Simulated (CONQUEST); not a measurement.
# GaP (F-43m) in CONQUEST: notebook

The runs below take GaP through single point, with PBE.

All numbers are computed with CONQUEST 1.3; they aren't measurements. Logs are shortened: lines on timing, memory, paths and dates and some standing lists are left out, and cuts for length are marked.

## 1. The undisturbed crystal

Symmetry: F-43m, No. 216, cubic system. The conventional cell has a = 5.451 Å, b = 5.451 Å, c = 5.451 Å, α = 90.00°, β = 90.00°, γ = 90.00°. Around Ga (site symmetry -43m) lie 4 P at 2.36 Å. P (site symmetry -43m) is surrounded by 4 Ga at 2.36 Å.

## 2. Single point, PBE (atoms moved at random, drawn with an rms of 0.05 Å)

Input file Conquest_input:

```
IO.Title GaP
IO.Coordinates coords.dat
IO.FractionalAtomicCoords T
IO.Iprint 2
IO.Iprint_init 1
General.NumberOfSpecies 2
General.PseudopotentialType hamann
AtomMove.TypeOfRun static
AtomMove.FullStress T
Grid.GridCutoff 120
DM.SolutionMethod diagon
Diag.MPMesh T
Diag.GammaCentred T
Diag.MPMeshX 7
Diag.MPMeshY 7
Diag.MPMeshZ 5
Diag.kT 0.00183747
minE.SCTolerance 1e-6
SC.MaxIters 100
IO.AtomChargeOutput T
%block ChemicalSpeciesLabel
1 69.720 Ga
2 30.970 P
%endblock
```

Input file coords.dat:

```
    7.2831660767     0.0000000000     0.0000000000
    0.0000000000     7.2831660767     0.0000000000
    0.0000000000     0.0000000000    10.2999522423
4
  0.0088525000   0.0071685000   0.9914455000 1 T T T
  0.5088525000   0.5071685000   0.4914455000 1 T T T
  0.0001900000   0.5002480000   0.2473760000 2 T T T
  0.5001900000   0.0002480000   0.7473760000 2 T T T
```

Potentials or basis: PseudoDojo NC PBE, SZ, grid cutoff 120 Ha.

Run with:

```console
$ Conquest
```

Log:

```text
Simulation cell dimensions:     7.2832 a0 x     7.2832 a0 x    10.3000 a0

      Atomic coordinates (a0)
         Atom         X         Y         Z  Species
            1    0.0645    0.0522   10.2118        1
            2    3.7061    3.6938    5.0619        1
            3    0.0014    3.6434    2.5480        2
            4    3.6430    0.0018    7.6979        2

         Monkhorst-Pack mesh:   7 x   7 x   5 gamma-centred
        This calculation includes non-local pseudopotentials,
         with a maximum core radius of      8.05697590

    Job title: GaP
    Job to be run: static calculation

    Ground state search:
      Support functions represented with PAO basis
      1:1 PAO to SF mapping
      Non-spin-polarised electrons
      Solving for the K matrix using diagonalisation
      Using Fermi-Dirac smearing

    Integration grid size:     36 x   36 x   60

    Integration grid spacing:  0.202 a0 x 0.202 a0 x 0.172 a0

    Number of species:  2
    --------------------------------------------------------
    |   #  mass (au)  Charge (e)  SF Rad (a0)  NSF  Label  |
    --------------------------------------------------------
    |   1     69.720      13.000        8.295    9  Ga     |
    |   2     30.970       5.000        7.081    4  P      |
    --------------------------------------------------------
          SCF tolerance:                 0.00000100
          SCF iterations:               100

    The functional used will be GGA PBE96

           radial cut-off to be used is taken to be max PAO cut-off radius for this species:    8.056976

           greatest ang. mom. for making density from PAOs:  2

           radial cut-off to be used is taken to be max PAO cut-off radius for this species:    6.725484

           greatest ang. mom. for making density from PAOs:  1
    Minimum blocs/proc is     1215. Maximum blocs/proc is     1215
    set_atom_dens: In set_atomic_density, electrons :      36.000000000000
 matrix_size & matrix_size_padH =           26          26

    Screened ion int: energy:    -132.376439876847 Ha

    new_SC_potl: Starting.  Tolerance:  0.10000E-05

    PulayMixSC: Starting Pulay mixing, A_up =  0.500 A_dn =  0.500
    PulayMixSC: Spin non-polarised calculation.
          Harris-Foulkes Energy            :      -166.750053412026972 Ha
          (TS=0 as O(N) or entropic contribution is negligible)
          DFT Total Energy                 :      -166.718390601003620 Ha
          Total number of electrons        :        35.999999999999901
    PulayMixSC: Pulay iteration     1 residual:              0.21306E-02
          Harris-Foulkes Energy            :      -166.733578635687081 Ha
          (TS=0 as O(N) or entropic contribution is negligible)
          DFT Total Energy                 :      -166.733070433838748 Ha
          Total number of electrons        :        36.000018648406737
    PulayMixSC: Pulay iteration     2 residual:              0.67018E-03
          Harris-Foulkes Energy            :      -166.733191567155700 Ha
          (TS=0 as O(N) or entropic contribution is negligible)
          DFT Total Energy                 :      -166.733105375785954 Ha
          Total number of electrons        :        36.000027661234093
    PulayMixSC: Pulay iteration     3 residual:              0.29667E-03
          Harris-Foulkes Energy            :      -166.733112740421433 Ha
          (TS=0 as O(N) or entropic contribution is negligible)
          DFT Total Energy                 :      -166.733112426377943 Ha
          Total number of electrons        :        36.000034796981836
    PulayMixSC: Pulay iteration     4 residual:              0.98642E-05
          Harris-Foulkes Energy            :      -166.733112452931067 Ha
          (TS=0 as O(N) or entropic contribution is negligible)
          DFT Total Energy                 :      -166.733112451930282 Ha
          Total number of electrons        :        36.000034847922969
    PulayMixSC: Pulay iteration     5 residual:              0.45569E-06
    PulayMixSC: Reached SCF tolerance of  0.45569E-06 after      5 iterations
      | Number of electrons      =        36.000035
      |* band energy as 2Tr[K.H] =       -20.960002013900379 Ha
      |  screened ion-ion energy =      -132.376439876846916 Ha
      |  Ha correction           =         1.145728951882689 Ha
      |  XC correction           =       -14.542397521055712 Ha
      |* Harris-Foulkes energy   =      -166.733112452931067 Ha
      |* DFT total energy        =      -166.733112451930282 Ha
      |  estimated accuracy      =        -0.000000001000785 Ha

    force: Forces on atoms (Ha/a0)
    force:  Atom   X              Y              Z
    force:     1  -0.0098529635  -0.0064628660   0.0087087713
    force:     2  -0.0098529635  -0.0064628660   0.0087087713
    force:     3   0.0096553451   0.0062579013  -0.0085478279
    force:     4   0.0096553451   0.0062579013  -0.0085478279

    force: Maximum force :        0.00985296(Ha/a0) on atom         2 in x direction
    force: Force Residual:        0.01449387 Ha/a0
    force: Total stress:        -11.00772628     0.05998942     1.93911441 GPa
                             0.05998942    -7.32123755    -1.37194802
                             1.93911441    -1.37194802    -9.02217020
    force: Average pressure:      9.11704468 GPa

    force: Finished force
    get_E_and_F: Change in energy during last step of electronic optimisation:  0.28749E-06

    BIBLIOGRAPHY: Please consider citing the following references in the conquest.bib file

    CONQUEST:         Bowler2002pt, Miyazaki2004, Nakata2020
    Basis:            Bowler2019
    DM:               Bowler:2006xr
    Pseudopotentials: Hamann2013, Bowler2019
    XC functional:    Perdew1996
```

It took 10 s on 1 thread of Intel Xeon 6975P-C (Granite Rapids), shared host; peak memory 0.33 GiB.

Results:

- Free energy: -4537.0391 eV
- Pressure: 9.1 GPa
- Largest force: 0.753 eV/Å
- Band gap on the k mesh: 1.95 eV
- Mulliken charges: Ga +0.39; P -0.39 e

Forces on the atoms (eV/Å):
```
Ga  -0.507 -0.332  0.448
Ga  -0.507 -0.332  0.448
P    0.496  0.322 -0.440
P    0.496  0.322 -0.440
```

Caveat: the atomic basis is small; Mulliken charges move with the basis; an odd mesh through Γ misses points on the zone boundary, where band edges often lie; the basis of atomic orbitals isn't converged, which shifts pressures, moduli and gaps.

## 3. Single point, PBE (atoms moved at random, drawn with an rms of 0.05 Å)

Conquest_input: that of step 2 with these lines changed.

```diff
@@ -10,10 +10,7 @@
 Grid.GridCutoff 120
-DM.SolutionMethod diagon
-Diag.MPMesh T
-Diag.GammaCentred T
-Diag.MPMeshX 7
-Diag.MPMeshY 7
-Diag.MPMeshZ 5
-Diag.kT 0.00183747
-minE.SCTolerance 1e-6
+DM.SolutionMethod ordern
+DM.L_range 8
+DM.LVariations 60
+minE.LTolerance 1e-6
+minE.SCTolerance 1e-5
 SC.MaxIters 100
```

coords.dat is that of step 2.

Potentials or basis: PseudoDojo NC PBE, SZ, linear scaling with L range 8 bohr, grid cutoff 120 Ha.

Run with:

```console
$ Conquest
```

It took 74 s on 1 thread of Intel Xeon 6975P-C (Granite Rapids), shared host; peak memory 0.32 GiB.

These settings aren't checked as converged: the numbers below hold their error.

Results:

| Property | Result |
| --- | --- |
| Free energy | -4531.8978 eV |
| Pressure | 39.9 GPa |
| Largest force | 0.996 eV/Å |
| Mulliken charges | Ga +0.55; P -0.55 e |

Caveat: the atomic basis is small; Mulliken charges move with the basis; the density matrix is cut off at a finite range, which raises the energy and shifts forces and pressure; the basis of atomic orbitals isn't converged, which shifts pressures, moduli and gaps.

## 4. Single point, PBE (atoms moved at random, drawn with an rms of 0.05 Å)

Conquest_input: that of step 3 with these lines changed.

```diff
@@ -11,3 +11,3 @@
 DM.SolutionMethod ordern
-DM.L_range 8
+DM.L_range 14
 DM.LVariations 60
```

coords.dat is that of step 3.

Potentials or basis: PseudoDojo NC PBE, SZ, linear scaling with L range 14 bohr, grid cutoff 120 Ha.

Run with:

```console
$ Conquest
```

Run time: 2.1 min. Hardware: 1 thread of Intel Xeon 6975P-C (Granite Rapids), shared host; peak memory 0.33 GiB.

Results (log left out):

* Free energy: -4535.5878 eV
* Pressure: 30.0 GPa
* Largest force: 0.917 eV/Å
* Mulliken charges: Ga +0.40; P -0.40 e

Forces in eV/Å, atoms in the order of the input:
```
Ga  -0.616 -0.404  0.545
Ga  -0.616 -0.404  0.545
P    0.606  0.394 -0.538
P    0.606  0.394 -0.538
```

Caveat: the atomic basis is small; Mulliken charges move with the basis; the density matrix is cut off at a finite range, which raises the energy and shifts forces and pressure; the basis of atomic orbitals isn't converged, which shifts pressures, moduli and gaps.

## 5. Single point, PBE (atoms moved at random, drawn with an rms of 0.05 Å)

Conquest_input: that of step 4 with these lines changed.

```diff
@@ -11,3 +11,3 @@
 DM.SolutionMethod ordern
-DM.L_range 14
+DM.L_range 16
 DM.LVariations 60
```

coords.dat is that of step 4.

Potentials or basis: PseudoDojo NC PBE, SZ, linear scaling with L range 16 bohr, grid cutoff 120 Ha.

Run with:

```console
$ Conquest
```

It took 1.7 min on 1 thread of Intel Xeon 6975P-C (Granite Rapids), shared host; peak memory 0.33 GiB.

It converged, with:

```yaml
Free_energy: -4536.7864 eV
Pressure: 11.9 GPa
Largest_force: 0.785 eV/Å
Mulliken_charges: Ga +0.41; P -0.41 e
```

Forces in eV/Å, atoms in the order of the input:
```
Ga  -0.528 -0.345  0.467
Ga  -0.528 -0.345  0.467
P    0.516  0.334 -0.457
P    0.516  0.334 -0.457
```

Caveat: the atomic basis is small; Mulliken charges move with the basis; the density matrix is cut off at a finite range, which raises the energy and shifts forces and pressure; the basis of atomic orbitals isn't converged, which shifts pressures, moduli and gaps.

## 6. Overview

```tsv
potentials or basis	k mesh	smearing	solver	SCF tolerance	pressure (GPa)	largest force (eV/Å)
PseudoDojo NC PBE, SZ, grid cutoff 120 Ha	7 × 7 × 5	fermi-dirac 0.05 eV	diagonalisation	1e-06	9.1	0.75
PseudoDojo NC PBE, SZ, linear scaling with L range 14 bohr, grid cutoff 120 Ha	-	none (density matrix without k points)	linear scaling	1e-05	30.0	0.92
PseudoDojo NC PBE, SZ, linear scaling with L range 16 bohr, grid cutoff 120 Ha	-	none (density matrix without k points)	linear scaling	1e-05	11.9	0.78
```

Alike in all rows: task single point; level PBE; no spin polarisation; cell atoms moved at random, drawn with an rms of 0.05 Å.

Caveats: the atomic basis is small; the basis of atomic orbitals isn't converged, which shifts pressures, moduli and gaps; the density matrix is cut off at a finite range, which raises the energy and shifts forces and pressure (some runs); an odd mesh through Γ misses points on the zone boundary, where band edges often lie (some runs).

Absolute energies hang on the potentials; compare differences alone.
